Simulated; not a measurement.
Relaxed (001) slab cut from PbIF (space group P4/nmm (No. 129)); the slab's formula is PbIF, its outer planes I (top) and I (bottom):

```yaml
crystal:
  lattice:
    - [4.21843, 0.00000, 0.00000]
    - [0.00000, 4.21843, 0.00000]
    - [0.00000, 0.00000, 29.96910]
  atoms:
    - { symbol: I, position: [0.50000, 0.00000, 0.24841] }
    - { symbol: Pb, position: [0.00000, 0.50000, 0.30195] }
    - { symbol: F, position: [0.00000, 0.00000, 0.35103] }
    - { symbol: F, position: [0.50000, 0.50000, 0.35103] }
    - { symbol: Pb, position: [0.50000, 0.00000, 0.40010] }
    - { symbol: I, position: [0.00000, 0.50000, 0.45219] }
    - { symbol: I, position: [0.50000, 0.00000, 0.54781] }
    - { symbol: Pb, position: [0.00000, 0.50000, 0.59990] }
    - { symbol: F, position: [0.00000, 0.00000, 0.64897] }
    - { symbol: F, position: [0.50000, 0.50000, 0.64897] }
    - { symbol: Pb, position: [0.50000, 0.00000, 0.69805] }
    - { symbol: I, position: [0.00000, 0.50000, 0.75159] }
```

Method: DFT PBE+D3(BJ), scalar-relativistic, plane waves, PAW. Settings: cutoff 420 eV, Γ-centred mesh 6×6×1 on the computed 12-atom cell, Gaussian smearing of 0.05 eV; no spin polarisation. The cell repeats along c with a dipole correction in the vacuum.

The potential is the smooth part; its values at the atoms depend on the PAW datasets.

Problem. How does the plane-averaged electrostatic potential energy of an electron run along c, counted from the top of the valence band?

Solution. (z (Å), V (eV)): (2.50, 6.37), (2.77, 6.37), (3.05, 6.37), (3.33, 6.37), (3.61, 6.37), (3.88, 6.37), (4.16, 6.37), (4.44, 6.37), (4.72, 6.36), (4.99, 6.34), (5.27, 6.30), (5.55, 6.20), (5.83, 5.97), (6.10, 5.47), (6.38, 4.29), (6.66, 2.16), (6.94, 0.71), (7.21, 0.52), (7.49, 0.28), (7.77, -0.82), (8.05, -1.99), (8.32, -3.42), (8.60, -4.37), (8.88, -4.74), (9.16, -4.54), (9.43, -3.63), (9.71, -1.42), (9.99, -0.31), (10.27, -2.03), (10.54, -2.81), (10.82, -1.70), (11.10, -0.19), (11.38, -1.94), (11.65, -3.90), (11.93, -4.66), (12.21, -4.84), (12.49, -4.51), (12.76, -3.53), (13.04, -1.91), (13.32, -0.59), (13.60, 0.31), (13.87, 0.39), (14.15, 0.93), (14.43, 2.75), (14.71, 4.52), (14.98, 5.02), (15.26, 4.52), (15.54, 2.75), (15.82, 0.93), (16.09, 0.39), (16.37, 0.31), (16.65, -0.59), (16.93, -1.91), (17.20, -3.53), (17.48, -4.51), (17.76, -4.84), (18.04, -4.66), (18.31, -3.90), (18.59, -1.94), (18.87, -0.19), (19.15, -1.70), (19.42, -2.81), (19.70, -2.03), (19.98, -0.31), (20.26, -1.42), (20.53, -3.63), (20.81, -4.54), (21.09, -4.74), (21.37, -4.37), (21.64, -3.42), (21.92, -1.99), (22.20, -0.82), (22.48, 0.28), (22.75, 0.52), (23.03, 0.71), (23.31, 2.16), (23.59, 4.29), (23.86, 5.47), (24.14, 5.97), (24.42, 6.20), (24.70, 6.30), (24.97, 6.34), (25.25, 6.36), (25.53, 6.37), (25.81, 6.37), (26.08, 6.37), (26.36, 6.37), (26.64, 6.37), (26.92, 6.37), (27.19, 6.37), (27.47, 6.37)

The vacuum level lies 6.38 eV above the top of the valence band.

Spin-orbit coupling is left out, which matters for the bands of heavy elements.

Wall-clock times: PBE+D3(BJ) cell relaxation (6 atoms), 76 s on one thread of Arm Neoverse V2; PBE+D3(BJ) relaxation (12 atoms), 3 min on one thread (processor not recorded). Launch command of the longer: `dft run input.yaml --threads 1 --pin off --max-ram 3072MiB --backend cpu --events-out ev --progress --plain --runs-dir out`. This isn't a like-for-like benchmark. Some hosts were shared, and the program was a development build.
